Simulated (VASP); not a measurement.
The system is Cu3Pt.

```
Pt Cu
1.0
     3.71000    0.00000    0.00000
     0.00000    3.71000    0.00000
     0.00000    0.00000    3.71000
Pt Cu
1 3
Direct
  0.00000 0.00000 0.00000
  0.50000 0.50000 0.00000
  0.50000 0.00000 0.50000
  0.00000 0.50000 0.50000
```

* Program: VASP 6.6.1
* Task: relaxation of cell and atoms
* Functional: r2SCAN
* Potentials or basis: VASP PAW PBE potentials, release 64 (Pt, Cu)
* Cutoff: 600 eV
* k mesh: 6 × 6 × 6
* Occupations: fermi-dirac, width 0.05 eV
* Spin: no spin polarisation

At the start: pressure -3.3 GPa; volume 12.77 Å³/atom.

Question: How do energy, volume and symmetry change on relaxing?

Answer: Over 3 steps the energy falls by 2.5 meV/atom and the volume is 12.54 Å³/atom (-1.8 %); space group Pm-3m (No. 221, to 0.05 Å).

Step by step:
```tsv
step	energy change (eV)	largest force (eV/Å)	pressure (GPa)	volume (Å³)
1	0.0000	0.0000	-3.31	51.06
2	0.0020	0.0000	3.83	49.14
3	-0.0099	0.0000	-0.05	50.14
```

Final structure:
```
Pt Cu
1.0
     3.68747    0.00000    0.00000
     0.00000    3.68747    0.00000
     0.00000    0.00000    3.68747
Pt Cu
1 3
Direct
  0.00000 0.00000 0.00000
  0.50000 0.50000 0.00000
  0.50000 0.00000 0.50000
  0.00000 0.50000 0.50000
```

Caveat: the PAW data sets were made with another functional, which shifts forces and pressure a little.

Run time: the r2SCAN cell relaxation behind this (4 atoms in its input) took 3.5 min of wall time on 2 MPI ranks of Intel Xeon Platinum 8375C (Ice Lake). Command: `mpirun -np 2 vasp_std > vasp.out`. The host was shared with other jobs.
